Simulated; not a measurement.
# InP₃ (Pmmm)

All numbers below come from an electronic-structure code, DFT PBE, scalar-relativistic, plane waves, PAW.

Settings: cutoff 420 eV, Γ-centred mesh 18×10×6 on the computed 4-atom cell, Gaussian smearing of 0.10 eV; no spin polarisation.

The structure is relaxed at this level of theory with its symmetry kept, and needn't be the ground state of this composition.

```yaml
crystal:
  lattice:
    - [2.63882, 0.00000, 0.00000]
    - [0.00000, 5.36273, 0.00000]
    - [0.00000, 0.00000, 7.98166]
  atoms:
    - { symbol: In, position: [0.00000, 0.00000, 0.00000] }
    - { symbol: P, position: [0.00000, 0.50000, 0.00000] }
    - { symbol: P, position: [0.00000, 0.00000, 0.37152] }
    - { symbol: P, position: [0.00000, 0.00000, 0.62848] }
```

```json
{
 "Space group": "Pmmm (No. 47)",
 "Volume per atom": "28.24 Å³",
 "Formation energy from the elements' standard states (uncorrected)": "+0.638 eV/atom",
 "Kohn–Sham band gap": "none (metal)",
 "Density of states at the Fermi level": "3.1 states/eV per cell",
 "Orbital (Löwdin) character within 0.5 eV of the Fermi level": "P 3p 76 %, In 5p 14 %",
 "Bader charge by site (e)": "In (1 in the cell) 0.52, P (1 in the cell) -0.32, P (2 in the cell) -0.10"
}
```

Another cell of InP3 relaxed alike, in R-3m, lies 0.73 eV/atom lower, so this cell isn't the stable form at this level.

The cell was found from a structure generator's guess, not taken from experiment. Löwdin shares on free-atom orbitals overweight diffuse shells.

Wall-clock times, where recorded: PBE single point (4 atoms), 78 s; PBE cell relaxation (2 runs, 4 to 8 atoms), 64 s to 1.8 min each. They ran on one thread of Intel Xeon Platinum 8488C (Sapphire Rapids). Launch command: `dft run input.yaml --threads 1 --pin off --max-ram 2560MiB --backend cpu --events-out ev --progress --plain --runs-dir out`. This isn't a like-for-like benchmark. The hosts were shared, and the program was a development build.
